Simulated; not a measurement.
## Settings compared: Be2Ag

Launch command:

```bash
dft run input.yaml --threads 1 --pin off --max-ram 2560MiB --backend cpu --events-out ev --progress --plain --runs-dir out
```

The input file (plane waves):

```yaml
crystal:
  lattice:
    - [0.0, 3.170166, 3.170166]
    - [3.170166, 0.0, 3.170166]
    - [3.170166, 3.170166, 0.0]
  atoms:
    - { symbol: Ag, position: [0.0, 0.0, 0.0] }
    - { symbol: Ag, position: [0.25, 0.25, 0.25] }
    - { symbol: Be, position: [0.625, 0.625, 0.625] }
    - { symbol: Be, position: [0.125, 0.625, 0.625] }
    - { symbol: Be, position: [0.625, 0.625, 0.125] }
    - { symbol: Be, position: [0.625, 0.125, 0.625] }
  symmetry: { tolerance: 0.0003 }
kpoints:
  mp_grid: { grid: [5, 5, 5], shift: [0, 0, 0] }
magnetization:
  spin_polarized: false
scf:
  occupations: { method: fermi_dirac }
hamiltonian:
  pseudopotentials: { kind: paw }
  xc: r2scan
basis:
  ecutwfc: 500
output:
  forces: true
  stress: true
  eigenvalues: true
  write_density: true
  write_potential: true
  elf: true
  volumetric_format: npy
relax:
  max_steps: 40
  cell: {}
```

Origin of the cell: a database entry, scaled a little.

The smearing width isn't typed, so it takes its default of 0.1 eV.

Output of this run (shortened):

```
SCF iter   1: F=—  HF=-15580.988014 eV  Δρ=7.16e-3  dr2=3.96e-2  dr2_τ=9.01e-2  defer=1
SCF iter   2: F=—  HF=-15581.017850 eV  Δρ=3.87e-3  dr2=9.07e-3  dr2_τ=6.38e-4  defer=7
SCF iter   3: F=—  HF=-15581.016272 eV  Δρ=1.36e-3  dr2=1.36e-3  dr2_τ=6.02e-5  defer=7
SCF iter   4: F=—  HF=-15581.016035 eV  Δρ=2.59e-4  dr2=3.37e-5  dr2_τ=4.45e-6  defer=7
SCF iter   5: F=—  HF=-15581.016053 eV  Δρ=4.87e-5  dr2=1.94e-6  dr2_τ=5.72e-8  defer=7
SCF iter   6: F=—  HF=-15581.016053 eV  Δρ=1.34e-5  dr2=1.00e-7  dr2_τ=1.91e-9  defer=7
SCF iter   7: F=-15581.016053 eV  HF=-15581.016053 eV  Δρ=2.98e-6  dr2=3.94e-9  dr2_τ=6.82e-11
relax step   1: F+E_penalty+E_count = -15581.016053 eV  Δ(F+E_penalty+E_count) = +0.000e0 eV  max|allowed force component| = 8.481e-18 eV/Å  Δτ_max = 0.0000 Å  P = +2.888 GPa  Ω = 63.720 Å³ […]
relax step   2: F+E_penalty+E_count = -15581.027316 eV  Δ(F+E_penalty+E_count) = -1.126e-2 eV  max|allowed force component| = 2.718e-17 eV/Å  Δτ_max = 0.0000 Å  P = -0.241 GPa  Ω = 65.175 Å³ […]
relax step   3: F+E_penalty+E_count = -15581.027442 eV  Δ(F+E_penalty+E_count) = -1.264e-4 eV  max|allowed force component| = 4.144e-17 eV/Å  Δτ_max = 0.0000 Å  P = -0.009 GPa  Ω = 65.061 Å³ […]
relax step   4: F+E_penalty+E_count = -15581.027908 eV  Δ(F+E_penalty+E_count) = -4.664e-4 eV  max|allowed force component| = 4.240e-17 eV/Å  Δτ_max = 0.0000 Å  P = -0.002 GPa  Ω = 65.061 Å³  stress off target by 1.67e-3 GPa […]
SCF 4 converged in 6 iterations: F = -15581.027908 eV  dr2 = 2.78e-11
basis re-selected at this cell: Δ(F+E_penalty+E_count) = -4.664e-4 eV, ΔP = +0.007 GPa vs the last step (what re-selecting the basis moved, of the pressure what is left beyond the Pulay corre […]
SCF converged after 6 iterations
Free energy (F): -15581.027908 eV
Harris-Foulkes:  -15581.027908 eV  (|F-HF|=0.00e0)
Internal energy: -15580.978944 eV  (E = F + TS)
E sigma→0 (E₀):  -15581.003426 eV
Entropy (-TS):   -0.048965 eV (-8.161 meV/atom)
Fermi energy:    13.464711 eV
--- Per-component energies (eV) ---
  E_band       = -629.730748
  E_kinetic    = 1132.009673
  E_local      = -6085.779317  (includes V_loc(G=0)·N_el)
  E_nonlocal   = 173.799460
  E_hartree    = 2787.773042
  E_xc         = -433.308330
  E_vxc        = -617.650153  (∫ρ·V_xc dr)
  E_paw        = -8082.470575  (= ΣΔE_a)
  E_vpaw       = -850.006442  (= ΣTr[D̂ρ^β])
  E_aug_tail   = 0.000102  (compensation charges beyond the density's cutoff)
  E_vtau       = 42.349990  (kinetic-family band-sum trace: ∫τ·v_τ [+ j·A + Jᵃ·Aᵃ] dr)
  E_ewald      = -5071.936271
  E_core_change = -1.066730  (= ΣΔE_core)
  E_smearing   = -0.048965  (= −TS)
  Σ components = -15581.027908   (vs F -15581.027908, Δ=0.00e0)
--- Forces (eV/Å), atoms counted from 1 ---
  atom   1  Ag    -0.000000    -0.000000    -0.000000
  atom   2  Ag     0.000000     0.000000     0.000000
  atom   3  Be     0.000000    -0.000000    -0.000000
  atom   4  Be     0.000000     0.000000    -0.000000
  atom   5  Be     0.000000    -0.000000     0.000000
  atom   6  Be     0.000000    -0.000000     0.000000
  max |Σ_I F_I| component: 2.31e-17 eV/Å
--- Stress (GPa, compression-positive) ---
       -0.001668       0.000000      -0.000000
       -0.000000      -0.001668      -0.000000
       -0.000000       0.000000      -0.001668
  P = ⅓ Tr σ = -0.0017 GPa (-0.017 kbar)
--- Relaxed structure (3 steps of the walk, 3 accepted, 1 SCFs on fresh bases) ---
  F+E_penalty+E_count = -15581.027908 eV   max|allowed force component| = 4.240e-17 eV/Å   (the final SCF, on the basis selected at the relaxed cell)
  cell:  # Å, volume = 65.0611 Å³
    - [0.0, 3.192252, 3.192252]
    - [3.192252, 0.0, 3.192252]
    - [3.192252, 3.192252, 0.0]
  atoms:
    - { symbol: Ag, position: [0.0, 0.0, 0.0] }
    - { symbol: Ag, position: [0.250000, 0.250000, 0.250000] }
    - { symbol: Be, position: [0.625000, 0.625000, 0.625000] }
    - { symbol: Be, position: [0.125000, 0.625000, 0.625000] }
    - { symbol: Be, position: [0.625000, 0.625000, 0.125000] }
    - { symbol: Be, position: [0.625000, 0.125000, 0.625000] }
```

The same input was run again with these changes:

1. `kpoints.mp_grid.shift` [0, 0, 0] → [0.5, 0.5, 0.5]; `hamiltonian.hubbard` default → { sites: [{ species: Ag, l: d, u_eff: 8.0 }], double_counting: fll }
2. `scf.mixing.preconditioner` default → kerker; `magnetization` { spin_polarized: false } → { spin_polarized: true } (starts: random); typed moments: Ag1 1, Ag2 -4, Be3 4, Be4 2, Be5 0.5, Be6 -1
3. `scf.lower_state_search` default → light; `crystal.symmetry` { tolerance: 0.0003 } → { detect: false }; `basis.ecutrho_ratio` default → 9
4. `scf.max_iter` default → 2

| run | end | SCF iterations | volume (Å³/atom) | max force component (eV/Å) | moment (μB) | ΔE(σ→0) (meV/atom) |
| --- | --- | --- | --- | --- | --- | --- |
| base | converged | 23 | 10.84 | 0.000 | – | 0 |
| 1 | converged | 30 | 11.04 | 0.000 | – | – |
| 2 | converged | 46 | 10.84 | 0.000 | 0.00 | 0.00 |
| 3 | converged | 28 | 10.84 | 0.000 | – | 0.00 |
| 4 | SCF not converged | 2 | – | – | – | – |

Energies are compared only where functional, datasets, charge and starting cell are the same.

Caveats of the base run: the k mesh is coarse if the cell is a metal; the relaxation held the start's symmetry, so the end may be a saddle point.

Run 1: the k mesh keeps only part of the crystal's symmetry.
Run 2: a starting moment was lost.
Run 3: the displaced walk ended near the symmetry of the start; the program displaced the start to leave a saddle point.

The base run ran for 15 s on 1 thread of Arm Neoverse V2, with other jobs on the host, peak memory 0.59 GiB, from the program's own first density.
